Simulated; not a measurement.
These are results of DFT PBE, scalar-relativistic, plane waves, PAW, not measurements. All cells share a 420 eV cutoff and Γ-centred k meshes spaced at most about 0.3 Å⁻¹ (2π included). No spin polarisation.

Each guess is relaxed in cell and atoms at zero pressure, on a coarse mesh first where it starts far from rest and then on a converged one. The steps can't lower the symmetry of the start, but it can rise. Energies are static (0 K, no zero-point motion).

Two unrelaxed guesses for Be3N2:

A.

```xyz
5
Lattice="1.4818 0.8555 4.5553 -1.4818 0.8555 4.5553 0.0000 -1.7110 4.5553" Properties=species:S:1:pos:R:3 pbc="T T T"
Be    0.0000    0.0000   11.9320
Be    0.0000    0.0000    1.7339
Be    0.0000    0.0000    0.0000
N     0.0000    0.0000   10.0423
N     0.0000    0.0000    3.6237
```

B.

```xyz
5
Lattice="2.9149 0.0000 0.0000 0.0000 2.9149 0.0000 0.0000 0.0000 4.1223" Properties=species:S:1:pos:R:3 pbc="T T T"
Be    0.0000    0.0000    0.0000
Be    1.4574    1.4574    2.0611
Be    0.0000    0.0000    2.0611
N     1.4574    0.0000    3.0917
N     0.0000    1.4574    1.0306
```

Question: Which guess leads to the lower structure, and by how much?

Answer: B ends lower, by 0.32 eV/atom. A: R-3m at 6.9 Å³/atom → R-3m at 6.7 Å³/atom; B: P-4m2 at 7.0 Å³/atom → P-4m2 at 6.9 Å³/atom. Counting N atoms around Be (those within 1.25 times the shortest such distance or 1.15 times the sum of covalent radii; the shortest distance is added where it is long for a bond; a slash parts the counts of unlike sites), the end of A has Be 4/6 from 2.1 Å and the end of B has Be 4. End of A. Conventional cell: a = 2.779 Å, c = 14.951 Å. Be on a site of symmetry 3m has 3 N at 1.71 Å, 1 N at 1.83 Å, 1 Be at 1.87 Å and 3 Be at 2.03 Å; Be on a site of symmetry -3m has 2 Be at 1.87 Å and 6 N at 2.06 Å; N has 3 Be at 1.71 Å, 1 Be at 1.83 Å and 3 Be at 2.06 Å. End of B. Conventional cell: a = 2.885 Å, c = 4.169 Å. Around Be on its first site lie 4 N at 1.83 Å and 2 Be at 2.08 Å; Be on its second site is surrounded by 4 N at 1.73 Å and 4 Be at 2.04 Å; N is surrounded by 4 Be at 1.73 Å and 2 Be at 1.83 Å; 1 more site not described.

Ends held by symmetry can be saddle points. Neither end is the lowest form computed: that has space group Ia-3 (No. 206), is reached from a Materials Project cell and lies 146 meV/atom below the better end. Some types were kept out of the candidates beforehand, so the set may lack a known form.
